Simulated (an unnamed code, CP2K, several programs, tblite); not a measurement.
Energy against volume for a 7-atom cell of ZnGa2Se4 (I-4) from a materials database, at fixed shape and fractional coordinates, computed by several methods (PBE and r2SCAN, where shown, with plane waves in the unnamed code); the cell shown is that of r2SCAN. With free coordinates or axes held, a curve is too stiff, and on another method's shape its minimum isn't the method's own volume. Space group I-4 (No. 82), tetragonal; a = 5.567 Å, c = 10.936 Å in the conventional setting, 24.21 Å³ an atom. Zn has 4 Se at 2.47 Å; Ga has 4 Se at 2.42 Å; Se has 2 Ga at 2.42 Å and 1 Zn at 2.47 Å. Calculated for a static, non-magnetic cell. Energies count from each curve's lowest point; fits are third-order Birch-Murnaghan.

```
CELL_PARAMETERS angstrom
-2.78333 2.78333 5.46814
2.78333 -2.78333 5.46814
2.78333 2.78333 -5.46814
ATOMIC_POSITIONS crystal
Zn 0.50000 0.50000 0.00000
Ga 0.25000 0.75000 0.50000
Ga 0.00000 0.00000 0.00000
Se 0.63156 0.12479 0.02082
Se 0.87521 0.89603 0.50677
Se 0.10397 0.61074 0.97918
Se 0.38926 0.36844 0.49323
```

Problem. PBE/DZVP (CP2K), on the shape of the cell shown, gives
```tsv
V (Å³/atom)	E (meV/atom)
21.302	156.37
22.754	56.40
24.207	10.51
25.659	0.00
27.111	16.47
```
What equilibrium volume and bulk modulus follow?

Solution. V₀ = 25.40 Å³ an atom and B₀ = 52 GPa.

Problem. GFN1-xTB (tblite), on the shape of the cell shown, as a cluster of 56 atoms at the zone centre, gives
```csv
V (Å³/atom),E (meV/atom)
21.302,125.37
22.754,37.19
24.207,0.54
25.659,0.00
27.111,25.20
```
What equilibrium volume and bulk modulus follow?

Solution. V₀ = 24.93 Å³ an atom and B₀ = 57 GPa.

PBE, on the shape of its own relaxed cell:
```tsv
V (Å³/atom)	E (meV/atom)
23.544	17.40
24.295	4.10
25.046	0.00
25.798	3.67
26.549	13.91
```
V₀ = 25.05 Å³ an atom and B₀ = 55 GPa.

GFN2-xTB (tblite), on the shape of the cell shown, as a cluster of 56 atoms at the zone centre:
```
V (Å³/atom)  E (meV/atom)
     21.302        217.13
     22.754        107.41
     24.207         42.12
     25.659          9.08
     27.111          0.00
```
The lowest point is an end point, so the minimum isn't bracketed.

Problem. r2SCAN, on the shape of its own relaxed cell, gives

| V (Å³/atom) | E (meV/atom) |
| --- | --- |
| 22.754 | 19.50 |
| 23.480 | 4.59 |
| 24.207 | 0.00 |
| 24.933 | 4.16 |
| 25.659 | 15.73 |

What equilibrium volume and bulk modulus follow?

Solution. V₀ = 24.20 Å³ an atom and B₀ = 64 GPa.

Wall time of the runs, where recorded: PBE single point in the unnamed code (5 runs, 7 atoms), 26 to 28 s each on 2 threads; r2SCAN single point in the unnamed code (5 runs, 7 atoms), 63 to 74 s each on 2 threads. They ran on Arm Neoverse N1. Each time covers all that its run computed. The hosts were shared with other jobs. The unnamed code was a development build.
